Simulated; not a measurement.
**Ga₂Pt: all-electron results**

```
CELL_PARAMETERS angstrom
0.00000 2.96792 2.96792
2.96792 0.00000 2.96792
2.96792 2.96792 0.00000
ATOMIC_POSITIONS crystal
Ga 0.75000 0.75000 0.75000
Ga 0.25000 0.25000 0.25000
Pt 0.00000 0.00000 0.00000
```

Atoms are numbered in the order listed.

The cell is the one relaxed in the Materials Project (mp-22095), not relaxed further here; entries there can be hypothetical.

Spin–orbit coupling is left out, though it moves levels of the heavy atoms by tenths of an eV or more.

Methods: DFT, r2SCAN, all-electron LAPW, scalar-relativistic; DFT, r2SCAN, PAW with the program's default frozen-core files, scalar-relativistic.

For LAPW: a Γ-centred 11×11×11 k mesh, Fermi–Dirac smearing of 0.03 eV, basis error target 1 meV/atom, no spin polarisation. PAW takes a cutoff of 500 eV at this cell (files made with PBE, cores remade for this functional). The runs share mesh, smearing and spin set-up. Values come from LAPW unless marked.

```
Löwdin charges (with 0.12 e of the cell spilling out of the atomic basis, so their sizes and signs hang on that basis) : Ga1 -0.12, Pt3 0.36 e
Density of states at the Fermi level (0.2 eV bin)                                                                      : 1.12 states/eV per cell
Pressure at this cell                                                                                                  : 0.02 GPa
Volume per atom                                                                                                        : 17.43 Å³
```

Question: Bader charges (from the PAW run): what does the calculation give?

Answer: Ga1 +0.70, Pt3 -1.40 e.

Question: Band gap: what does the calculation give?

Answer: none: bands cross the Fermi level, a metal.

Of two timed runs behind this (inputs of 3 atoms), the shorter took 46 s of wall time and the longer 86 s, on one thread (processor not recorded). The program was a development build.
